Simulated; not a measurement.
Crystal: NbRu.

```xyz
2
Lattice="3.1840 0.0000 0.0000 0.0000 3.1840 0.0000 0.0000 0.0000 3.1840" Properties=species:S:1:pos:R:3 pbc="T T T"
Ru    1.5920    1.5920    1.5920
Nb    0.0000    0.0000    0.0000
```

Program: an electronic-structure code. Alike in all runs: cell as given; k mesh 8 × 8 × 8. Hardware: 1 thread of Arm Neoverse V1 (shared host).

Order these runs on this cell by their wall time, lowest first.
A. task single point; level PBE; potentials or basis built-in PAW; spin off; cutoff (eV) 420; smearing fermi-dirac 0.05 eV
B. task electric field gradients; level r2SCAN+rVV10; potentials or basis built-in PAW earlier set; spin collinear, random start; cutoff (eV) 990; smearing fermi-dirac 0.025 eV
C. task single point; level rPW86-PBE; potentials or basis JTH PAW; spin non-collinear, ferromagnetic start; cutoff (eV) 500; smearing cold 0.05 eV; other keys basis.ecutwfc = 500 eV; scf.lower_state_search = standard

A (1.5 s), C (18 s), B (59 s).

Caveats: the magnetic or orbital state may not be the lowest (some runs); the cutoff lies under the one recommended for these potentials (some runs).
